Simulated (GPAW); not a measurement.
# TePb (Pm-3m) in GPAW: a series of runs

Aim: see how the results for TePb move with the level of theory and the settings. Levels: LDA, PBEsol, RPBE. Tasks: relaxation of cell and atoms.

Everything below comes from runs of GPAW 26.7.0. Logs are shortened: lines on timing, memory, paths and dates and some standing lists are left out, and cuts for length are marked. The log counts tension as positive stress, the text compression.

**1. The structure**

It takes space group Pm-3m (No. 221, cubic). Conventional cell: a = 4.002 Å, b = 4.002 Å, c = 4.002 Å, α = 90.00°, β = 90.00°, γ = 90.00°. Pb (site symmetry m-3m) has 8 Te at 3.47 Å as nearest neighbours. Te (site symmetry m-3m) has 8 Pb at 3.47 Å as nearest neighbours.

Measurements of this composition are mostly on another form, of space group No. 225.

**2. Relaxation of cell and atoms, LDA**

Input file run.py:

```python
from ase.filters import FrechetCellFilter
from ase.io import read, write
from ase.optimize import BFGS
from gpaw import GPAW, PW

atoms = read('POSCAR')

calc = GPAW(mode=PW(600),
            xc='LDA',
            kpts={'size': (7, 7, 7), 'gamma': True},
            occupations={'name': 'fermi-dirac', 'width': 0.05},
            nbands=19,
            convergence={'density': 1e-05, 'forces': 0.0001},
            maxiter=150,
            txt='gpaw.txt')
atoms.calc = calc
opt = BFGS(FrechetCellFilter(atoms), trajectory='relax.traj', logfile='-')
done = opt.run(fmax=0.01, steps=100)
calc.write('gs.gpw')
write('result.traj', atoms)
print('Converged:', done)
print('Cell:', atoms.cell.cellpar().round(4))
print('Volume:', round(atoms.get_volume(), 4))
print(atoms.get_scaled_positions().round(5))
```

Input file POSCAR:

```
TePb
1.0
    4.0022870000      0.0000000000      0.0000000000
    0.0000000000      4.0022870000      0.0000000000
    0.0000000000      0.0000000000      4.0022870000
Pb Te
1 1
Direct
    0.0000000000      0.0000000000      0.0000000000
    0.5000000000      0.5000000000      0.5000000000
```

Potentials or basis: the program's PAW data sets (release 1.2.1) made for this functional, pw.

On the command line:

```sh
$ OMP_NUM_THREADS=1 python run.py
```

gpaw.txt:

```text
__  _  _
 | _ |_)|_||  |
 |__||  | ||/\| - 26.7.0

Input parameters:
  mode=PW(ecut=600.0),
  convergence={'density': 1e-05, 'forces': 0.0001},
  kpts=MonkhorstPack(size=(7, 7, 7), gamma=True),
  maxiter=150,
  nbands=19,
  occupations=Occupations(name='fermi-dirac', width=0.05),
  xc=XC(name='LDA')

Diagonalizing LCAO Hamiltonian
Converting LCAO to pw mode
   .---------.
  /|         |
 * |         |
 | |         |
 | |   Te    |
 | .---------.
 |/         /
 Pb--------*

Atoms  # Å, Bohr magnetons
|   | symbol |        x |        y |        z |    initial magnetic moments |
|---|--------|----------|----------|----------|-----------------------------|
| 0 |     Pb | 0.000000 | 0.000000 | 0.000000 | ( 0.0000,  0.0000,  0.0000) |
| 1 |     Te | 2.001143 | 2.001143 | 2.001143 | ( 0.0000,  0.0000,  0.0000) |

Unit cell  # Å
| periodic |        x |        y |        z |  lengths |    angles |
|----------|----------|----------|----------|----------|-----------|
|      yes | 4.002287 | 0.000000 | 0.000000 | 4.002287 | 90.000000 |
|      yes | 0.000000 | 4.002287 | 0.000000 | 4.002287 | 90.000000 |
|      yes | 0.000000 | 0.000000 | 4.002287 | 4.002287 | 90.000000 |

Number of symmetries: 48
Symmetry operations  # r_c * U_cc + t_c -> r_c
|    | kind |            matrix            |
|----|------|------------------------------|
|  0 |  E   |  1, 0, 0,  0, 1, 0,  0, 0, 1 |
|  1 |  σ   |  1, 0, 0,  0, 1, 0,  0, 0,-1 |
|  2 |  σ   |  1, 0, 0,  0, 0, 1,  0, 1, 0 |
|  3 |  C4  |  1, 0, 0,  0, 0, 1,  0,-1, 0 |
|  4 |  C4  |  1, 0, 0,  0, 0,-1,  0, 1, 0 |
|  5 |  σ   |  1, 0, 0,  0, 0,-1,  0,-1, 0 |
|  6 |  σ   |  1, 0, 0,  0,-1, 0,  0, 0, 1 |
|  7 |  C2  |  1, 0, 0,  0,-1, 0,  0, 0,-1 |
|  8 |  σ   |  0, 1, 0,  1, 0, 0,  0, 0, 1 |
|  9 |  C2  |  0, 1, 0,  1, 0, 0,  0, 0,-1 |
| 10 |  C3  |  0, 1, 0,  0, 0, 1,  1, 0, 0 |
| 11 |  S6  |  0, 1, 0,  0, 0, 1, -1, 0, 0 |
| 12 |  S6  |  0, 1, 0,  0, 0,-1,  1, 0, 0 |
| 13 |  C3  |  0, 1, 0,  0, 0,-1, -1, 0, 0 |
| 14 |  C4  |  0, 1, 0, -1, 0, 0,  0, 0, 1 |
| 15 |  S4  |  0, 1, 0, -1, 0, 0,  0, 0,-1 |
| 16 |  C3  |  0, 0, 1,  1, 0, 0,  0, 1, 0 |
| 17 |  S6  |  0, 0, 1,  1, 0, 0,  0,-1, 0 |
| 18 |  σ   |  0, 0, 1,  0, 1, 0,  1, 0, 0 |
| 19 |  C4  |  0, 0, 1,  0, 1, 0, -1, 0, 0 |
| 20 |  C2  |  0, 0, 1,  0,-1, 0,  1, 0, 0 |
| 21 |  S4  |  0, 0, 1,  0,-1, 0, -1, 0, 0 |
[... 197 lines left out ...]
|        ... |               |           |
|          2 |       -10.849 |     2.000 |
|          3 |       -10.849 |     2.000 |
|          4 |       -10.849 |     2.000 |
|          5 |        -6.102 |     2.000 |
|          6 |        -0.754 |     2.000 |
|          7 |         4.511 |     2.000 |
[... 9 lines left out ...]
|         17 |        17.370 |     0.000 |
|         18 |        17.371 |     0.000 |

No gap
No difference between direct/indirect transitions

Stress tensor  # eV/Ang^3
|         x |         y |        z |
|-----------|-----------|----------|
|  0.026203 | -0.000000 | 0.000000 |
| -0.000000 |  0.026203 | 0.000000 |
|  0.000000 |  0.000000 | 0.026203 |

Forces  # eV/Ang
|        x |       y |       z |
|----------|---------|---------|
|  0.00000 | 0.00000 | 0.00000 |  # Pb   0
| -0.00000 | 0.00000 | 0.00000 |  # Te   1

Interpolating wave functions to new cell

              Te

       Pb

Atoms  # Å, Bohr magnetons
|   | symbol |        x |        y |        z |    initial magnetic moments |
|---|--------|----------|----------|----------|-----------------------------|
| 0 |     Pb | 0.000000 | 0.000000 | 0.000000 | ( 0.0000,  0.0000,  0.0000) |
| 1 |     Te | 1.989174 | 1.989174 | 1.989174 | ( 0.0000,  0.0000,  0.0000) |

Unit cell  # Å
| periodic |        x |        y |        z |  lengths |    angles |
|----------|----------|----------|----------|----------|-----------|
|      yes | 3.978347 | 0.000000 | 0.000000 | 3.978347 | 90.000000 |
|      yes | 0.000000 | 3.978347 | 0.000000 | 3.978347 | 90.000000 |
|      yes | 0.000000 | 0.000000 | 3.978347 | 3.978347 | 90.000000 |

Number of symmetries: 48
Symmetry operations  # r_c * U_cc + t_c -> r_c
|    | kind |            matrix            |
|----|------|------------------------------|
|  0 |  E   |  1, 0, 0,  0, 1, 0,  0, 0, 1 |
|  1 |  σ   |  1, 0, 0,  0, 1, 0,  0, 0,-1 |
|  2 |  σ   |  1, 0, 0,  0, 0, 1,  0, 1, 0 |
|  3 |  C4  |  1, 0, 0,  0, 0, 1,  0,-1, 0 |
|  4 |  C4  |  1, 0, 0,  0, 0,-1,  0, 1, 0 |
|  5 |  σ   |  1, 0, 0,  0, 0,-1,  0,-1, 0 |
|  6 |  σ   |  1, 0, 0,  0,-1, 0,  0, 0, 1 |
|  7 |  C2  |  1, 0, 0,  0,-1, 0,  0, 0,-1 |
|  8 |  σ   |  0, 1, 0,  1, 0, 0,  0, 0, 1 |
|  9 |  C2  |  0, 1, 0,  1, 0, 0,  0, 0,-1 |
| 10 |  C3  |  0, 1, 0,  0, 0, 1,  1, 0, 0 |
| 11 |  S6  |  0, 1, 0,  0, 0, 1, -1, 0, 0 |
| 12 |  S6  |  0, 1, 0,  0, 0,-1,  1, 0, 0 |
| 13 |  C3  |  0, 1, 0,  0, 0,-1, -1, 0, 0 |
| 14 |  C4  |  0, 1, 0, -1, 0, 0,  0, 0, 1 |
| 15 |  S4  |  0, 1, 0, -1, 0, 0,  0, 0,-1 |
| 16 |  C3  |  0, 0, 1,  1, 0, 0,  0, 1, 0 |
| 17 |  S6  |  0, 0, 1,  1, 0, 0,  0,-1, 0 |
| 18 |  σ   |  0, 0, 1,  0, 1, 0,  1, 0, 0 |
| 19 |  C4  |  0, 0, 1,  0, 1, 0, -1, 0, 0 |
| 20 |  C2  |  0, 0, 1,  0,-1, 0,  1, 0, 0 |
| 21 |  S4  |  0, 0, 1,  0,-1, 0, -1, 0, 0 |
[... 196 lines left out ...]
|        ... |               |           |
|          2 |       -10.628 |     2.000 |
|          3 |       -10.628 |     2.000 |
|          4 |       -10.628 |     2.000 |
|          5 |        -6.014 |     2.000 |
|          6 |        -0.494 |     2.000 |
|          7 |         4.674 |     2.000 |
[... 9 lines left out ...]
|         17 |        17.660 |     0.000 |
|         18 |        17.660 |     0.000 |

No gap
No difference between direct/indirect transitions

Stress tensor  # eV/Ang^3
|        x |        y |        z |
|----------|----------|----------|
| 0.022459 | 0.000000 | 0.000000 |
| 0.000000 | 0.022459 | 0.000000 |
| 0.000000 | 0.000000 | 0.022459 |

Forces  # eV/Ang
|       x |        y |       z |
|---------|----------|---------|
| 0.00000 |  0.00000 | 0.00000 |  # Pb   0
| 0.00000 | -0.00000 | 0.00000 |  # Te   1

Interpolating wave functions to new cell

              Te

       Pb

Atoms  # Å, Bohr magnetons
|   | symbol |        x |        y |        z |    initial magnetic moments |
|---|--------|----------|----------|----------|-----------------------------|
| 0 |     Pb | 0.000000 | 0.000000 | 0.000000 | ( 0.0000,  0.0000,  0.0000) |
| 1 |     Te | 1.926663 | 1.926663 | 1.926663 | ( 0.0000,  0.0000,  0.0000) |

Unit cell  # Å
| periodic |         x |         y |        z |  lengths |    angles |
|----------|-----------|-----------|----------|----------|-----------|
|      yes |  3.853326 | -0.000000 | 0.000000 | 3.853326 | 90.000000 |
|      yes | -0.000000 |  3.853326 | 0.000000 | 3.853326 | 90.000000 |
|      yes |  0.000000 | -0.000000 | 3.853326 | 3.853326 | 90.000000 |

Number of symmetries: 48
Symmetry operations  # r_c * U_cc + t_c -> r_c
|    | kind |            matrix            |
|----|------|------------------------------|
|  0 |  E   |  1, 0, 0,  0, 1, 0,  0, 0, 1 |
|  1 |  σ   |  1, 0, 0,  0, 1, 0,  0, 0,-1 |
|  2 |  σ   |  1, 0, 0,  0, 0, 1,  0, 1, 0 |
|  3 |  C4  |  1, 0, 0,  0, 0, 1,  0,-1, 0 |
|  4 |  C4  |  1, 0, 0,  0, 0,-1,  0, 1, 0 |
|  5 |  σ   |  1, 0, 0,  0, 0,-1,  0,-1, 0 |
|  6 |  σ   |  1, 0, 0,  0,-1, 0,  0, 0, 1 |
|  7 |  C2  |  1, 0, 0,  0,-1, 0,  0, 0,-1 |
|  8 |  σ   |  0, 1, 0,  1, 0, 0,  0, 0, 1 |
|  9 |  C2  |  0, 1, 0,  1, 0, 0,  0, 0,-1 |
| 10 |  C3  |  0, 1, 0,  0, 0, 1,  1, 0, 0 |
| 11 |  S6  |  0, 1, 0,  0, 0, 1, -1, 0, 0 |
| 12 |  S6  |  0, 1, 0,  0, 0,-1,  1, 0, 0 |
| 13 |  C3  |  0, 1, 0,  0, 0,-1, -1, 0, 0 |
| 14 |  C4  |  0, 1, 0, -1, 0, 0,  0, 0, 1 |
| 15 |  S4  |  0, 1, 0, -1, 0, 0,  0, 0,-1 |
| 16 |  C3  |  0, 0, 1,  1, 0, 0,  0, 1, 0 |
| 17 |  S6  |  0, 0, 1,  1, 0, 0,  0,-1, 0 |
| 18 |  σ   |  0, 0, 1,  0, 1, 0,  1, 0, 0 |
| 19 |  C4  |  0, 0, 1,  0, 1, 0, -1, 0, 0 |
| 20 |  C2  |  0, 0, 1,  0,-1, 0,  1, 0, 0 |
| 21 |  S4  |  0, 0, 1,  0,-1, 0, -1, 0, 0 |
[... 197 lines left out ...]
|        ... |               |           |
|          2 |        -9.405 |     2.000 |
|          3 |        -9.405 |     2.000 |
|          4 |        -9.405 |     2.000 |
|          5 |        -5.540 |     2.000 |
|          6 |         0.972 |     2.000 |
|          7 |         5.592 |     2.000 |
[... 9 lines left out ...]
|         17 |        19.284 |     0.000 |
|         18 |        19.284 |     0.000 |

No gap
No difference between direct/indirect transitions

Stress tensor  # eV/Ang^3
|         x |         y |         z |
|-----------|-----------|-----------|
| -0.002757 | -0.000000 |  0.000000 |
| -0.000000 | -0.002757 |  0.000000 |
|  0.000000 |  0.000000 | -0.002757 |

Forces  # eV/Ang
|       x |        y |       z |
|---------|----------|---------|
| 0.00000 | -0.00000 | 0.00000 |  # Pb   0
| 0.00000 |  0.00000 | 0.00000 |  # Te   1

Interpolating wave functions to new cell

              Te

       Pb

Atoms  # Å, Bohr magnetons
|   | symbol |        x |        y |         z |    initial magnetic moments |
|---|--------|----------|----------|-----------|-----------------------------|
| 0 |     Pb | 0.000000 | 0.000000 | -0.000000 | ( 0.0000,  0.0000,  0.0000) |
| 1 |     Te | 1.932847 | 1.932847 |  1.932847 | ( 0.0000,  0.0000,  0.0000) |

Unit cell  # Å
| periodic |         x |         y |        z |  lengths |    angles |
|----------|-----------|-----------|----------|----------|-----------|
|      yes |  3.865694 | -0.000000 | 0.000000 | 3.865694 | 90.000000 |
|      yes | -0.000000 |  3.865694 | 0.000000 | 3.865694 | 90.000000 |
|      yes |  0.000000 | -0.000000 | 3.865694 | 3.865694 | 90.000000 |

Number of symmetries: 48
Symmetry operations  # r_c * U_cc + t_c -> r_c
|    | kind |            matrix            |
|----|------|------------------------------|
|  0 |  E   |  1, 0, 0,  0, 1, 0,  0, 0, 1 |
|  1 |  σ   |  1, 0, 0,  0, 1, 0,  0, 0,-1 |
|  2 |  σ   |  1, 0, 0,  0, 0, 1,  0, 1, 0 |
|  3 |  C4  |  1, 0, 0,  0, 0, 1,  0,-1, 0 |
|  4 |  C4  |  1, 0, 0,  0, 0,-1,  0, 1, 0 |
|  5 |  σ   |  1, 0, 0,  0, 0,-1,  0,-1, 0 |
|  6 |  σ   |  1, 0, 0,  0,-1, 0,  0, 0, 1 |
|  7 |  C2  |  1, 0, 0,  0,-1, 0,  0, 0,-1 |
|  8 |  σ   |  0, 1, 0,  1, 0, 0,  0, 0, 1 |
|  9 |  C2  |  0, 1, 0,  1, 0, 0,  0, 0,-1 |
| 10 |  C3  |  0, 1, 0,  0, 0, 1,  1, 0, 0 |
| 11 |  S6  |  0, 1, 0,  0, 0, 1, -1, 0, 0 |
| 12 |  S6  |  0, 1, 0,  0, 0,-1,  1, 0, 0 |
| 13 |  C3  |  0, 1, 0,  0, 0,-1, -1, 0, 0 |
| 14 |  C4  |  0, 1, 0, -1, 0, 0,  0, 0, 1 |
| 15 |  S4  |  0, 1, 0, -1, 0, 0,  0, 0,-1 |
| 16 |  C3  |  0, 0, 1,  1, 0, 0,  0, 1, 0 |
| 17 |  S6  |  0, 0, 1,  1, 0, 0,  0,-1, 0 |
| 18 |  σ   |  0, 0, 1,  0, 1, 0,  1, 0, 0 |
| 19 |  C4  |  0, 0, 1,  0, 1, 0, -1, 0, 0 |
| 20 |  C2  |  0, 0, 1,  0,-1, 0,  1, 0, 0 |
| 21 |  S4  |  0, 0, 1,  0,-1, 0, -1, 0, 0 |
[... 196 lines left out ...]
|        ... |               |           |
|          2 |        -9.531 |     2.000 |
|          3 |        -9.531 |     2.000 |
|          4 |        -9.531 |     2.000 |
|          5 |        -5.588 |     2.000 |
|          6 |         0.818 |     2.000 |
|          7 |         5.496 |     2.000 |
[... 9 lines left out ...]
|         17 |        19.114 |     0.000 |
|         18 |        19.114 |     0.000 |

No gap
No difference between direct/indirect transitions

Stress tensor  # eV/Ang^3
|         x |         y |        z |
|-----------|-----------|----------|
|  0.000132 | -0.000000 | 0.000000 |
| -0.000000 |  0.000132 | 0.000000 |
|  0.000000 |  0.000000 | 0.000132 |

Forces  # eV/Ang
|        x |        y |       z |
|----------|----------|---------|
| -0.00000 | -0.00000 | 0.00000 |  # Pb   0
| -0.00000 |  0.00000 | 0.00000 |  # Te   1

# Writing to gs.gpw (mode='')
```

It took 86 s on 1 thread of Arm Neoverse N1, shared host; peak memory 0.21 GiB.

Results:

```
Free energy                            : -8.7058 eV
Relaxed volume                         : 28.88 Å³/atom
Relaxed cell                           : a = 3.866 Å, b = 3.866 Å, c = 3.866 Å, α = 90.00°, β = 90.00°, γ = 90.00°
Space group after relaxing (to 0.05 Å) : Pm-3m (No. 221)
Energy gained by relaxing              : 44.3 meV/atom
Ionic steps                            : 4
Pressure after relaxing                : 0.0 GPa
Band gap on the k mesh                 : none (metal or under the smearing width)
```

Step by step:
```
step  energy change (eV)  largest force (eV/Å)  pressure (GPa)  volume (Å³)
   1              0.0000                0.0000           -4.20        64.11
   2             -0.0275                0.0000           -3.60        62.97
   3             -0.0876                0.0000            0.44        57.21
   4             -0.0886                0.0000           -0.02        57.77
```

Final structure:
```cif
data_structure
_symmetry_space_group_name_H-M 'P 1'
_symmetry_Int_Tables_number 1
_cell_length_a 3.8657
_cell_length_b 3.8657
_cell_length_c 3.8657
_cell_angle_alpha 90.000
_cell_angle_beta 90.000
_cell_angle_gamma 90.000
_cell_volume 57.77
loop_
_atom_site_label
_atom_site_type_symbol
_atom_site_fract_x
_atom_site_fract_y
_atom_site_fract_z
_atom_site_occupancy
Pb1 Pb 0.00000 0.00000 0.00000 1
Te1 Te 0.50000 0.50000 0.50000 1
```

Levels at points of the mesh, in eV from the Fermi level:
```
           k point  band 6  band 7  band 8  band 9  band 10  band 11  band 12  band 13  band 14  band 15
(0.00, 0.00, 0.00)  -12.82   -6.42   -1.74   -1.74    -1.74     4.03     4.03     5.93     5.93     5.93
```

Caveat: the real-space grid changes only in steps as the cell moves.

(Part 1 of 2 ends here.)
